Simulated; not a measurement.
Structure: a 3-atom cell of Na2Te started from a crystallographic database, at its r2SCAN minimum. The symmetry is Fm-3m (No. 225, cubic); conventional cell a = 7.278 Å, 32.13 Å³ an atom. Na has 4 Te at 3.15 Å; Te has 8 Na at 3.15 Å.

```xyz
3
Lattice="0.0000 3.6391 3.6391 3.6391 0.0000 3.6391 3.6391 3.6391 0.0000" Properties=species:S:1:pos:R:3 pbc="T T T"
Na    1.8195    1.8195    1.8195
Na    5.4586    5.4586    5.4586
Te    0.0000    0.0000    0.0000
```

4 runs of the program on this cell differ in the functional (and in the settings that go with it). Levels are in eV from each run's valence top; v1 is the last filled band, c1 the first empty one.

Run A, mean stress 0.0 GPa (compression positive):
```
point     v4     v3     v2     v1    c1    c2
    Γ  -9.77   0.00   0.00   0.00  3.13  6.87
    X  -9.43  -1.71  -0.63  -0.63  3.86  5.30
    U  -9.44  -1.46  -1.14  -0.49  4.51  6.15
```

Run B, mean stress +0.1 GPa (compression positive):
```
point      v4     v3     v2     v1    c1    c2
    Γ  -10.01   0.00   0.00   0.00  3.42  7.22
    X   -9.66  -1.83  -0.67  -0.67  4.31  5.58
    U   -9.66  -1.57  -1.21  -0.52  4.95  6.48
```

Run C, mean stress -1.4 GPa (compression positive):
```
point     v4     v3     v2     v1    c1    c2
    Γ  -9.28   0.00   0.00   0.00  1.87  5.64
    X  -8.98  -1.71  -0.61  -0.61  2.92  4.00
    U  -8.99  -1.47  -1.14  -0.48  3.51  4.88
```

Run D, mean stress 0.0 GPa (compression positive):
```
point     v4     v3     v2     v1    c1    c2
    Γ  -9.44   0.00   0.00   0.00  2.67  6.32
    X  -9.12  -1.64  -0.60  -0.60  3.39  4.77
    U  -9.12  -1.40  -1.09  -0.47  4.02  5.61
```

Q: Match the runs to LDA, r2SCAN, r2SCANh, DDH-PBE0.

A: A is r2SCANh, B is DDH-PBE0, C is LDA, D is r2SCAN. In order of the gap: LDA 1.87, r2SCAN 2.67, r2SCANh 3.13, DDH-PBE0 3.42 eV.

The values are computed, spin-unpolarised, and not measurements.

No spin-orbit coupling is included; it can move band edges with weight on the heavy atoms by tenths of an eV.

The program warns that its thresholds are loose for a hybrid's stress.

The meshes of the hybrids are coarse, so their gaps aren't converged to the digits shown.

Timing: 8 timed runs behind this (inputs of 3 atoms) took 1.5 to 63 s of wall time each (median 6.4 s), on 2 threads of Intel Xeon Platinum 8488C (Sapphire Rapids). Of these: LDA single point, 1.5 s; PBE band structure, 2.3 s; r2SCAN single point, 2.6 s; PBE relaxation, 3.1 s; r2SCAN relaxation, 9.7 s; r2SCANh single point, 60 s. Launch command: `dft run input.yaml --threads 2 --pin off --max-ram 2211MiB --backend cpu --events-out ev --progress --plain --runs-dir out`. This isn't a like-for-like benchmark. The hosts were shared with other jobs. The program was a development build.
